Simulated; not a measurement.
# K4HgAs2: pressure against volume

A database entry relaxed whole under r2SCAN (R-3m):

```
K Hg As
1.0
     2.87655    1.66078    9.29704
    -2.87655    1.66078    9.29704
     0.00000   -3.32156    9.29704
K Hg As
4 1 2
Direct
  0.38864 0.38864 0.38864
  0.61136 0.61136 0.61136
  0.20737 0.20737 0.20737
  0.79263 0.79263 0.79263
  0.00000 0.00000 0.00000
  0.08919 0.08919 0.08919
  0.91081 0.91081 0.91081
```

The cell was scaled uniformly, its shape held, and the atoms relaxed at each volume with plane-wave PAW DFT (r2SCAN, 500 eV, 6×6×6 Γ-centred mesh, fermi-dirac occupations of width 0.020 eV; no spin, no spin-orbit coupling). One row is withheld.

| volume (Å³/atom) | energy over the lowest (meV/atom) | pressure (GPa) |
| --- | --- | --- |
| 35.786 | 7.9 | 1.18 |
| 36.547 | 3.4 | 0.74 |
| 37.309 | ? | ? |
| 38.070 | 0.0 | -0.01 |
| 38.831 | 0.8 | -0.32 |
| 39.593 | 3.0 | -0.60 |
| 40.354 | 6.4 | -0.85 |

**Question.** Fit the pressures of the other rows to the third-order Birch-Murnaghan form.

**Answer.** With f = [(V₀/V)^(2/3) − 1]/2 and P = 3B₀f(1 + 2f)^(5/2)[1 + 3(B₀′ − 4)f/2], least squares gives V₀ = 38.06 Å³ an atom, B₀ = 16.6 GPa and B₀′ = 4.5; the rows miss the fit by less than 0.01 GPa. The slope of the energies differs from these pressures by less than 0.05 GPa.

**Question.** What does the withheld row hold?

**Answer.** The fit gives 0.35 GPa at 37.309 Å³; the run gave 0.35 GPa and 0.8 meV an atom.

Caveats: the shape of the cell was held, so B₀ is an upper bound where the axes differ in stiffness; 0 K, fixed nuclei; the symmetry was kept, and this need not be the phase that is stable at 0 K; one mesh for all volumes; pressure is positive in compression.

Timing: 8 timed runs behind this (inputs of 7 atoms) took 86 s to 2 min of wall time each (median 1.9 min), on 2 threads of Arm Neoverse V2. Launch command: `dft run input.yaml --threads 2 --pin off --max-ram 5632MiB --backend cpu --events-out ev --progress --plain --runs-dir out`. The hosts were shared with other jobs. The program was a development build.
